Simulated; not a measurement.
**Ag: the effect of functional**

Crystal: Ag.

```
Ag
1.0
     2.91033    0.00000    0.00000
    -1.45517    2.52042    0.00000
     0.00000    0.00000    4.75785
Ag
2
Cartesian
  1.4552 0.8401 3.5684
  0.0000 1.6803 1.1895
```

This isn't the form of Ag at room conditions, which is fcc.

The cell isn't the ideal one: volume scaled by 0.98.

Alike in all runs:

* Program: an electronic-structure code
* Task: single point
* Potentials or basis: all-electron LAPW, scalar-relativistic
* Cutoff: 236 eV (chosen from the basis error)
* Basis error allowed: 0.001 eV/atom
* k mesh: 10 × 10 × 6
* Occupations: fermi-dirac, width 0.05 eV
* Spin: no spin polarisation

| functional | pressure (GPa) |
| --- | --- |
| LDA | -8.9 |
| PBEsol | -4.4 |
| r2SCAN | ? |

**Question.** What does the run with functional r2SCAN give?

**Answer.** Pressure -0.5 GPa.

Time and hardware: 3 timed runs behind this (inputs of 2 atoms) took 17 to 23 s of wall time each, on one thread of Intel Xeon at 2.7 GHz. The hosts were shared with other jobs. The program was a development build.
